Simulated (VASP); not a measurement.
The system is LaSi3Ru.

```
La Si Ru
1.0
    -2.13273    2.13273    4.98223
     2.13273   -2.13273    4.98223
     2.13273    2.13273   -4.98223
La Si Ru
1 3 1
Direct
  0.99929 0.99929 0.00000
  0.41773 0.41773 0.00000
  0.26066 0.76066 0.50000
  0.76066 0.26066 0.50000
  0.65565 0.65565 0.00000
```

The cell is a database's computed one.

| Item | Value |
| --- | --- |
| Program | VASP 6.6.1 |
| Task | relaxation of cell and atoms |
| Functional | AM05 |
| Potentials or basis | VASP PAW PBE potentials, release 64 (La, Si, Ru_pv) |
| Cutoff | 600 eV |
| k mesh | 12 × 12 × 12 |
| Occupations | methfessel-paxton, width 0.1 eV |
| Spin | no spin polarisation |

At the start: pressure -3.7 GPa; volume 18.13 Å³/atom.

Q: Where does the relaxation end?

A: Over 8 steps the energy falls by 6.3 meV/atom and the volume is 17.60 Å³/atom (-2.9 %); space group I4mm (No. 107, to 0.05 Å).

The path:
```tsv
step	energy change (eV)	largest force (eV/Å)	pressure (GPa)	volume (Å³)
1	0.0000	0.0927	-3.68	90.65
2	0.0126	0.2874	4.90	85.29
3	-0.0297	0.1351	-0.02	88.15
4	-0.0297	0.1374	0.05	88.10
5	-0.0311	0.0391	0.06	88.01
6	-0.0314	0.0394	0.05	87.96
7	-0.0314	0.0074	-0.06	88.02
8	-0.0314	0.0055	-0.03	88.01
```

Final structure:
```
CELL_PARAMETERS angstrom
-2.10776 2.10776 4.95251
2.10776 -2.10776 4.95251
2.10776 2.10776 -4.95251
ATOMIC_POSITIONS crystal
La 0.99920 0.99920 0.00000
Si 0.41753 0.41753 0.00000
Si 0.26126 0.76126 0.50000
Si 0.76126 0.26126 0.50000
Ru 0.65475 0.65475 0.00000
```

Caveat: the PAW data sets were made with another functional, which shifts forces and pressure a little.

The AM05 cell relaxation behind this (5 atoms in its input) took 15 min on 2 MPI ranks of Intel Xeon 6975P-C (Granite Rapids). The command was `mpirun -np 2 vasp_std > vasp.out`. The host was shared with other jobs, which can slow a run.
